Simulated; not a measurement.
# AlP (F-43m): settings compared

Aim: see how the results for AlP move with the level of theory and the settings. Levels: r2SCAN, PBEsol. Tasks: band structure, single point, equation of state.

Everything below comes from runs of the program. Logs are shortened: lines on timing, memory, paths and dates and some standing lists are left out, and cuts for length are marked.

**What was measured.**

A printed reference work, data compilation reports, for a bulk crystal of AlP at 4.2 K: band gap 2.505 eV (indirect).

The runs below are set against these values where they give the same quantity.

**1. Starting point**

It takes space group F-43m (No. 216, cubic). The conventional cell has a = 5.451 Å, b = 5.451 Å, c = 5.451 Å, α = 90.00°, β = 90.00°, γ = 90.00°. Around P (site symmetry -43m) lie 4 Al at 2.36 Å. Al (site symmetry -43m) has 4 P at 2.36 Å as nearest neighbours.

**2. Band structure, r2SCAN**

Contents of input.yaml:

```yaml
crystal:
  lattice:
    - [0.0, 2.7255, 2.7255]
    - [2.7255, 0.0, 2.7255]
    - [2.7255, 2.7255, 0.0]
  atoms:
    - { symbol: P, position: [0.75, 0.75, 0.75] }
    - { symbol: Al, position: [0.0, 0.0, 0.0] }
hamiltonian:
  xc: r2scan
  pseudopotentials: { kind: paw }
kpoints:
  mp_grid: { grid: [8, 8, 8] }
  band_path:
    path:
      - [[0.0, 0.0, 0.0], [0.5, 0.0, 0.5], [0.5, 0.25, 0.75], [0.375, 0.375, 0.75], [0.0, 0.0, 0.0], [0.5, 0.5, 0.5], [0.625, 0.25, 0.625], [0.5, 0.25, 0.75], [0.5, 0.5, 0.5], [0.375, 0.375, 0.75]]
      - [[0.625, 0.25, 0.625], [0.5, 0.0, 0.5]]
    npoints: 14
scf:
  occupations: { method: fermi_dirac, width: 0.05 }
  n_extra_bands: 6
output:
  forces: true
  stress: true
  eigenvalues: true
  fatbands: true
```

Potentials or basis: built-in PAW.

Started as:

```sh
$ dft run input.yaml --threads 2 --pin off --max-ram 5632MiB --backend cpu --events-out ev --progress --plain --runs-dir out
```

Output:

```text
Warning: RAYON_NUM_THREADS=2 ignored (pool sized by the plan → 2); use --threads N
scf.n_extra_bands = 6 over 4 filled bands (N_el = 8.0): the run solves 10 bands
Engine: dft, x86_64-unknown-linux-gnu
Pseudopotentials: kind: paw
Pseudopotential: P, paw, valence charge 5, recommended cutoff 500 eV (meta_gga), P.paw
Pseudopotential: Al, paw, valence charge 3, recommended cutoff 500 eV (meta_gga), Al.paw
Functional definition: r2SCAN
  parameter k0 = 0.174
  parameter k1 = 0.065
  parameter a1 = 4.9479
  exchange = r2scan_x(k0 = k0, k1 = k1, a1 = a1)
  correlation = r2scan_c
Crystal: 2 atoms, lattice volume = 40.492 Å³
Basis set: ecut = 500 eV, 965 PW (Γ), exchange–correlation on 120×120×120 points (64 copies of the dense FFT grid, shifted against one another)
Bands: 10, of which v1, the nominal top of the filled ones, is band 4 counted from 1 (3 counted from 0)
Symmetry: 24 space group operations
Space group: F-43m (ITA 216), of the structure as read, at distance tolerance 3.4e-5 Å
k-points: 29 of 512 (time reversal used)
Non-local potential: P, projectors of the file, l = 0: 2, l = 1: 2, l = 2: 2
Non-local potential: Al, projectors of the file, l = 0: 2, l = 1: 2, l = 2: 1
PAW form: soft (Blöchl's): semilocal exchange-correlation on the pseudo side does not see the compensation charge
PAW frozen core: P, regenerated for the run's functional (the file was generated under x = pbe(κ = 0.804, μ = 0.2195149727645171), c = pbe(β = 0.06672455060314922))
PAW frozen core: Al, regenerated for the run's functional (the file was generated under x = pbe(κ = 0.804, μ = 0.2195149727645171), c = pbe(β = 0.06672455060314922))
PAW one-centre angular grid: P, 302 points (default); XC on 160 Gauss nodes
PAW one-centre angular grid: Al, 302 points (default); XC on 160 Gauss nodes
Initial density: superposition of atomic densities (neutral atoms: chi_scale 0, normalization atom), corrected by the library's trained network
Initial wavefunctions: pseudopotential atomic-orbital guess
Functional: x = r2scan, c = r2scan; τ floored in thin density (d = 2e-4 eV/Å³)
SCF iter   1: F=—  HF=-1301.031939 eV  |F-HF|=—  |Δ(HF+E_count)|=         —  Δρ=2.86e-3  dr2=2.96e-3  dr2_τ=1.35e-2  ethr=1.77e-3  ⟨swp⟩=6.3  Hψ=2465  notcnv=0  defer=4
preconditioner: auto → none  [insulator: Δε(μ)=1.844 eV  Ē_g=12.266 eV  σ=0.050 eV  W_gap=1.00  n_scr=8 (ndim 8)  ℏωp=16.5 eV  f_vac=0.000  D(μ)=0.00/eV (n_scr^D=0)  ε∞_Penn≈2.8]
SCF iter   2: F=—  HF=-1301.063440 eV  |F-HF|=—  |Δ(HF+E_count)|=   3.15e-2  Δρ=1.95e-3  dr2=1.26e-3  dr2_τ=1.85e-5  ethr=3.70e-5  ⟨swp⟩=2.5  Hψ=795  notcnv=0  defer=45
SCF iter   3: F=—  HF=-1301.063549 eV  |F-HF|=—  |Δ(HF+E_count)|=   1.08e-4  Δρ=7.43e-4  dr2=4.02e-4  dr2_τ=5.79e-6  ethr=1.57e-5  ⟨swp⟩=2.2  Hψ=477  notcnv=0  defer=45
SCF iter   4: F=—  HF=-1301.063477 eV  |F-HF|=—  |Δ(HF+E_count)|=   7.21e-5  Δρ=1.35e-4  dr2=1.09e-5  dr2_τ=2.14e-7  ethr=5.02e-6  ⟨swp⟩=2.5  Hψ=350  notcnv=0  defer=45
SCF iter   5: F=—  HF=-1301.063482 eV  |F-HF|=—  |Δ(HF+E_count)|=   5.56e-6  Δρ=2.59e-5  dr2=1.51e-7  dr2_τ=8.29e-9  ethr=1.36e-7  ⟨swp⟩=2.1  Hψ=366  notcnv=0  defer=45
SCF iter   6: F=-1301.063482 eV  HF=-1301.063482 eV  |F-HF|=1.78e-9  |Δ(HF+E_count)|=   9.24e-8  Δρ=2.87e-6  dr2=1.98e-9  dr2_τ=1.28e-10  ethr=1.25e-9  ⟨swp⟩=9.9  Hψ=1824  notcnv=0
SCF 1 converged in 6 iterations: F = -1301.063482 eV  dr2 = 1.98e-9
NSCF: frozen V_eff on 142 k-points
SCF converged after 6 iterations
Free energy (F): -1301.063482 eV
Harris-Foulkes:  -1301.063482 eV  (|F-HF|=1.78e-9)
Internal energy: -1301.063482 eV  (E = F + TS)
E sigma→0 (E₀):  -1301.063482 eV
Fermi energy:    5.891785 eV
--- Per-component energies (eV) ---
  E_band       = 2.574499
  E_kinetic    = 94.428881
  E_local      = -81.234651  (includes V_loc(G=0)·N_el)
  E_nonlocal   = 43.458765
  E_hartree    = 25.093937
  E_xc         = -95.857803
  E_vxc        = -96.939678  (∫ρ·V_xc dr)
  E_paw        = -1049.127747  (= ΣΔE_a)
  E_vpaw       = -11.408238  (= ΣTr[D̂ρ^β])
  E_aug_tail   = -0.000000  (compensation charges beyond the density's cutoff)
  E_vtau       = 4.081674  (kinetic-family band-sum trace: ∫τ·v_τ [+ j·A + Jᵃ·Aᵃ] dr)
  E_ewald      = -237.673915
  E_core_change = -0.150950  (= ΣΔE_core)
  E_smearing   = -0.000000  (= −TS)
  E_closure    = -0.000000  (closes the sum)
  Σ components = -1301.063482   (vs F -1301.063482, Δ=0.00e0)
--- Forces (eV/Å), atoms counted from 1 ---
  atom   1  P      0.00000000    -0.00000000    -0.00000000
  atom   2  Al    -0.00000000     0.00000000     0.00000000
  max |Σ_I F_I| component: 6.48e-17 eV/Å
--- Stress (GPa, compression-positive) ---
        1.417697      -0.000000      -0.000000
        0.000000       1.417697       0.000000
       -0.000000       0.000000       1.417697
  P = ⅓ Tr σ = 1.4177 GPa (14.177 kbar)
--- Band table (eV; the first three rows and the last of 29) ---
  k-point 0: bands = ["-7.0908", "4.9330", "4.9330", "4.9330", "8.9802", "9.9027", "9.9027", "9.9027", "14.2095", "14.2095"]
  k-point 1: bands = ["-6.9099", "3.7159", "4.7795", "4.7795", "9.2500", "10.2010", "10.2010", "10.5851", "13.7340", "13.7340"]
  k-point 2: bands = ["-6.4013", "1.6956", "4.4725", "4.4725", "8.8009", "10.5128", "10.5128", "12.5721", "13.7480", "13.7480"]
  k-point 28: bands = ["-4.5881", "-0.0966", "1.6336", "2.0316", "9.6370", "11.4450", "11.5276", "11.9070", "17.1665", "17.5487"]
```

Run time: 6.1 s. Hardware: 2 threads of AMD EPYC 7R43 (Zen 3), shared host; peak memory 0.45 GiB.

What came out:

```yaml
Free_energy: -1301.0635 eV
Pressure: 1.4 GPa
Band_gap_on_the_k_mesh: 1.90 eV, indirect (least direct gap 4.05 eV)
Band_gap_along_the_path: 1.90 eV, indirect (least direct gap 4.05 eV)
```

Levels at the corners of the path, in eV from the valence-band top:
| point | band 1 | band 2 | band 3 | band 4 | band 5 | band 6 | band 7 | band 8 | band 9 |
| --- | --- | --- | --- | --- | --- | --- | --- | --- | --- |
| Γ | -12.02 | 0.00 | 0.00 | 0.00 | 4.05 | 4.97 | 4.97 | 4.97 | 9.28 |
| X | -9.57 | -5.45 | -2.20 | -2.20 | 1.90 | 2.83 | 12.04 | 12.04 | 12.69 |
| W | -9.52 | -5.03 | -3.30 | -2.90 | 4.70 | 6.51 | 6.59 | 6.97 | 12.23 |
| K | -9.60 | -5.15 | -3.54 | -1.81 | 2.79 | 5.57 | 9.10 | 9.41 | 10.23 |
| Γ | -12.02 | 0.00 | 0.00 | 0.00 | 4.05 | 4.97 | 4.97 | 4.97 | 9.28 |
| L | -10.27 | -5.70 | -0.80 | -0.80 | 3.34 | 5.21 | 5.21 | 8.97 | 12.11 |
| U | -9.60 | -5.15 | -3.54 | -1.81 | 2.79 | 5.57 | 9.10 | 9.41 | 10.23 |
| W | -9.52 | -5.03 | -3.30 | -2.90 | 4.70 | 6.51 | 6.59 | 6.97 | 12.23 |
| L | -10.27 | -5.70 | -0.80 | -0.80 | 3.34 | 5.21 | 5.21 | 8.97 | 12.11 |
| K | -9.60 | -5.15 | -3.54 | -1.81 | 2.79 | 5.57 | 9.10 | 9.41 | 10.23 |
| U | -9.60 | -5.15 | -3.54 | -1.81 | 2.79 | 5.57 | 9.10 | 9.41 | 10.23 |
| X | -9.57 | -5.45 | -2.20 | -2.20 | 1.90 | 2.83 | 12.04 | 12.04 | 12.69 |

Caveat: the PAW data sets come from PBE, with cores solved anew for the run's functional, which leaves a small shift of forces and pressure.

**3. Single point, PBEsol, 19.03 Å³/atom (volume scaled by 0.94)**

Contents of input.yaml:

```yaml
crystal:
  lattice:
    - [0.0, 2.6698619393, 2.6698619393]
    - [2.6698619393, 0.0, 2.6698619393]
    - [2.6698619393, 2.6698619393, 0.0]
  atoms:
    - { symbol: P, position: [0.75, 0.75, 0.75] }
    - { symbol: Al, position: [0.0, 0.0, 0.0] }
hamiltonian:
  xc: pbesol
  pseudopotentials: { kind: paw }
kpoints:
  mp_grid: { grid: [8, 8, 8] }
scf:
  occupations: { method: fermi_dirac, width: 0.05 }
output:
  forces: true
  stress: true
  eigenvalues: true
```

Potentials or basis: built-in PAW.

Started as:

```sh
$ dft run input.yaml --threads 2 --pin off --max-ram 5632MiB --backend cpu --events-out ev --progress --plain --runs-dir out
```

It took 1 s on 2 threads of AMD EPYC 7R43 (Zen 3), shared host; peak memory 0.33 GiB.

The run converged. Its results:

* Free energy: -1265.6729 eV
* Pressure: 7.3 GPa
* Band gap on the k mesh: 1.30 eV, indirect (least direct gap 3.56 eV)

Caveat: the PAW data sets come from PBE, with cores solved anew for the run's functional, which leaves a small shift of forces and pressure.

**4. Single point, PBEsol, 19.44 Å³/atom (volume scaled by 0.96)**

input.yaml: that of step 3 with these lines changed.

```diff
@@ -2,5 +2,5 @@
   lattice:
-    - [0.0, 2.6698619393, 2.6698619393]
-    - [2.6698619393, 0.0, 2.6698619393]
-    - [2.6698619393, 2.6698619393, 0.0]
+    - [0.0, 2.6886644034, 2.6886644034]
+    - [2.6886644034, 0.0, 2.6886644034]
+    - [2.6886644034, 2.6886644034, 0.0]
   atoms:
@@ -19 +19,5 @@
   eigenvalues: true
+  write_density: true
+  write_potential: true
+  elf: true
+  volumetric_format: npy
```

Started as:

```sh
$ dft run input.yaml --threads 2 --pin off --max-ram 5632MiB --backend cpu --events-out ev --progress --plain --runs-dir out
```

It took 1.1 s on 2 threads of AMD EPYC 7R43 (Zen 3), shared host; peak memory 0.34 GiB.

It converged, with:

```
Free energy            : -1265.7039 eV
Pressure               : 5.0 GPa
Band gap on the k mesh : 1.35 eV, indirect (least direct gap 3.56 eV)
```

Caveat: the PAW data sets come from PBE, with cores solved anew for the run's functional, which leaves a small shift of forces and pressure.

**5. Single point, PBEsol, 19.84 Å³/atom (volume scaled by 0.98)**

input.yaml: that of step 4 with these lines changed.

```diff
@@ -2,5 +2,5 @@
   lattice:
-    - [0.0, 2.6886644034, 2.6886644034]
-    - [2.6886644034, 0.0, 2.6886644034]
-    - [2.6886644034, 2.6886644034, 0.0]
+    - [0.0, 2.7072075025, 2.7072075025]
+    - [2.7072075025, 0.0, 2.7072075025]
+    - [2.7072075025, 2.7072075025, 0.0]
   atoms:
```

Started as:

```sh
$ dft run input.yaml --threads 2 --pin off --max-ram 5632MiB --backend cpu --events-out ev --progress --plain --runs-dir out
```

Wall time 1.1 s (2 threads of AMD EPYC 7R43 (Zen 3), shared host); peak memory 0.33 GiB.

The run converged. Its results:

| Quantity | Value |
| --- | --- |
| Free energy | -1265.7236 eV |
| Pressure | 2.9 GPa |
| Band gap on the k mesh | 1.39 eV, indirect (least direct gap 3.41 eV) |

Caveat: the PAW data sets come from PBE, with cores solved anew for the run's functional, which leaves a small shift of forces and pressure.

**6. Single point, PBEsol, 20.25 Å³/atom**

input.yaml: that of step 5 with these lines changed.

```diff
@@ -2,5 +2,5 @@
   lattice:
-    - [0.0, 2.7072075025, 2.7072075025]
-    - [2.7072075025, 0.0, 2.7072075025]
-    - [2.7072075025, 2.7072075025, 0.0]
+    - [0.0, 2.7255, 2.7255]
+    - [2.7255, 0.0, 2.7255]
+    - [2.7255, 2.7255, 0.0]
   atoms:
```

Potentials or basis: built-in PAW.

Started as:

```sh
$ dft run input.yaml --threads 2 --pin off --max-ram 5632MiB --backend cpu --events-out ev --progress --plain --runs-dir out
```

Wall time 1.4 s (2 threads of AMD EPYC 7R43 (Zen 3), shared host); peak memory 0.34 GiB.

It converged, with:

```yaml
Free_energy: -1265.7332 eV
Pressure: 1.0 GPa
Band_gap_on_the_k_mesh: 1.43 eV, indirect (least direct gap 3.24 eV)
```

Caveat: the PAW data sets come from PBE, with cores solved anew for the run's functional, which leaves a small shift of forces and pressure.

**7. Single point, PBEsol, 20.65 Å³/atom (volume scaled by 1.02)**

Contents of input.yaml:

```yaml
crystal:
  lattice:
    - [0.0, 2.7435501949, 2.7435501949]
    - [2.7435501949, 0.0, 2.7435501949]
    - [2.7435501949, 2.7435501949, 0.0]
  atoms:
    - { symbol: P, position: [0.75, 0.75, 0.75] }
    - { symbol: Al, position: [0.0, 0.0, 0.0] }
hamiltonian:
  xc: pbesol
  pseudopotentials: { kind: paw }
kpoints:
  mp_grid: { grid: [8, 8, 8] }
scf:
  occupations: { method: fermi_dirac, width: 0.05 }
output:
  forces: true
  stress: true
  eigenvalues: true
```

Started as:

```sh
$ dft run input.yaml --threads 2 --pin off --max-ram 5632MiB --backend cpu --events-out ev --progress --plain --runs-dir out
```

Run time: 1 s. Hardware: 2 threads of AMD EPYC 7R43 (Zen 3), shared host; peak memory 0.33 GiB.

It converged, with:

```
Free energy            : -1265.7336 eV
Pressure               : -0.8 GPa
Band gap on the k mesh : 1.47 eV, indirect (least direct gap 3.07 eV)
```

Caveat: the PAW data sets come from PBE, with cores solved anew for the run's functional, which leaves a small shift of forces and pressure.

**8. Single point, PBEsol, 21.06 Å³/atom (volume scaled by 1.04)**

input.yaml: that of step 7 with these lines changed.

```diff
@@ -2,5 +2,5 @@
   lattice:
-    - [0.0, 2.7435501949, 2.7435501949]
-    - [2.7435501949, 0.0, 2.7435501949]
-    - [2.7435501949, 2.7435501949, 0.0]
+    - [0.0, 2.7613659551, 2.7613659551]
+    - [2.7613659551, 0.0, 2.7613659551]
+    - [2.7613659551, 2.7613659551, 0.0]
   atoms:
@@ -19 +19,5 @@
   eigenvalues: true
+  write_density: true
+  write_potential: true
+  elf: true
+  volumetric_format: npy
```

Started as:

```sh
$ dft run input.yaml --threads 2 --pin off --max-ram 5632MiB --backend cpu --events-out ev --progress --plain --runs-dir out
```

It took 1.3 s on 2 threads of AMD EPYC 7R43 (Zen 3), shared host; peak memory 0.34 GiB.

Results (log left out):

```
Free energy            : -1265.7256 eV
Pressure               : -2.3 GPa
Band gap on the k mesh : 1.51 eV, indirect (least direct gap 2.91 eV)
```

Caveat: the PAW data sets come from PBE, with cores solved anew for the run's functional, which leaves a small shift of forces and pressure.

**9. Single point, PBEsol, 21.46 Å³/atom (volume scaled by 1.06)**

input.yaml: that of step 8 with these lines changed.

```diff
@@ -2,5 +2,5 @@
   lattice:
-    - [0.0, 2.7613659551, 2.7613659551]
-    - [2.7613659551, 0.0, 2.7613659551]
-    - [2.7613659551, 2.7613659551, 0.0]
+    - [0.0, 2.7789547475, 2.7789547475]
+    - [2.7789547475, 0.0, 2.7789547475]
+    - [2.7789547475, 2.7789547475, 0.0]
   atoms:
```

Potentials or basis: built-in PAW.

Started as:

```sh
$ dft run input.yaml --threads 2 --pin off --max-ram 5632MiB --backend cpu --events-out ev --progress --plain --runs-dir out
```

Run time: 1.5 s. Hardware: 2 threads of AMD EPYC 7R43 (Zen 3), shared host; peak memory 0.33 GiB.

Results (log left out):

```yaml
Free_energy: -1265.7102 eV
Pressure: -3.7 GPa
Band_gap_on_the_k_mesh: 1.54 eV, indirect (least direct gap 2.75 eV)
```

Caveat: the PAW data sets come from PBE, with cores solved anew for the run's functional, which leaves a small shift of forces and pressure.

**10. Equation of state, PBEsol**

This step only gathers the single runs of the series.

Results:

* Equilibrium volume: 20.46 Å³/atom
* Bulk modulus: 87 GPa
* Pressure derivative of the bulk modulus: 4.1

Energy against volume, from the lowest point:
```tsv
volume (Å³/atom)	energy (meV/atom)
19.031	30.35
19.436	14.85
19.841	4.97
20.246	0.19
20.651	0.00
21.056	3.97
21.461	11.68
```

**11. Against experiment**

Step 2. Measured gap of AlP: 2.505 eV (indirect; 4.2 K; a printed reference work, data compilation). This calculation gives 1.90 eV (-0.61 eV). The value is that of r2SCAN, without temperature or zero-point motion.
